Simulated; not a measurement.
VO2

The computed numbers are results of PBE+U (U_eff = 3.2 eV on V 3d), scalar-relativistic (collinear spin) in a plane-wave PAW code at 420 eV, 6×6×6 k-mesh, Gaussian smearing of 0.05 eV. The datasets are the program's generated set soft_2.

```
CELL_PARAMETERS angstrom
4.48264 0.00000 0.00000
0.00000 4.48264 0.00000
0.00000 0.00000 3.02469
ATOMIC_POSITIONS crystal
V 0.00000 0.00000 0.00000
V 0.50000 0.50000 0.50000
O 0.29890 0.29890 0.00000
O 0.20110 0.79890 0.50000
O 0.70110 0.70110 0.00000
O 0.79890 0.20110 0.50000
```

The chain of runs began from a measured cell (COD), expanded in volume. The relaxation kept the space group but changed the cell's proportions, one axis by 5 % at equal volume, so the results may not describe the measured structure. The database's entry of this formula in the relaxed cell's space group, P4_2/mnm, has axes of 4.555 × 4.555 × 2.853 Å and 9.86 Å³/atom (2018), the relaxed one 4.483 × 4.483 × 3.025 Å and 10.13.

Magnetic state: ferromagnetic, site spin moments V 0.86; O -0.06 μB.

The run above is the reference. The same cell was run again with other input settings; several of them aren't fit for production, so the rows show the settings' effect and aren't properties of the material.

```tsv
keys changed	outcome	ΔE (meV/atom)	P (GPa)	gap on the mesh (eV)	cell moment (μB)	largest force component (eV/Å)	SCF iterations	rough core-seconds	new warnings
none (reference)	converged	0.0	0.0	0.88	2.00	0.003	–	–	–
hamiltonian.hubbard: {"sites": [{"species": "V", "l": "d", "u_eff": 3.25}]} → {"sites": [{"species": "V", "l": "d", "u_eff": 4.0}], "double_counting": "fll"}	converged	–	0.6	0.94	2.00	0.020	26	70	–
hamiltonian.hubbard: {"sites": [{"species": "V", "l": "d", "u_eff": 3.25}]} → {"sites": [{"species": "V", "l": "d", "u_eff": 2.0}], "double_counting": "fll"}	converged	–	-1.0	0.59	2.00	0.022	36	130	negative dielectric reading
hamiltonian.xc: "pbe" → "lda"	converged	–	-14.2	0.79	2.00	0.042	33	130	negative dielectric reading
basis.ecutwfc: 420 → "200 eV"	converged	6352.7	22.2	0.22	2.00	0.632	39	70	cutoff below recommended; negative dielectric reading
scf.mixing.algorithm: "broyden"; scf.mixing.beta: 0.1	converged	0.0	0.0	0.88	2.00	0.003	54	160	negative dielectric reading
scf.mixing.algorithm: "broyden"; scf.mixing.beta: 0.3	converged	0.0	0.0	0.88	2.00	0.003	29	100	–
```

These changes also left energy (to 0.1 meV/atom), pressure, gap, moment and forces as in the reference: scf.mixing.preconditioner: "ldos"; scf.lower_state_search: "light".

ΔE is the energy with the smearing extrapolated to zero. It is left out where the change alters the Hamiltonian or the spin treatment. The varied runs start from atomic densities (corrected by the program's trained start where that serves), with the default search for lower states unless a row changes it, while the reference went on from a saved state, so a magnet may end in another state whatever the setting.

What happens with these changes: hamiltonian.hubbard: {"sites": [{"species": "V", "l": "d", "u_eff": 3.25}]} → {"sites": [{"species": "V", "l": "d", "u_eff": 3.0}], "double_counting": "amf"}?

outcome converged, P (GPa) -1.9, gap on the mesh (eV) 1.18, cell moment (μB) 2.00, largest force component (eV/Å) 0.037, SCF iterations 28, rough core-seconds 100.

1 further run (cut off, refused for memory, with changed atoms or starts, or in doubt) is left out.

Of the reference: With a Hubbard U or exact exchange the result depends on the state in which the open shell ends, and a lower one can't be excluded. Site moments are of spin, integrated over atomic spheres.

Hardware used for the timed runs behind this: 4 threads of Arm Neoverse V2. The hosts were shared, and the program was a development build.
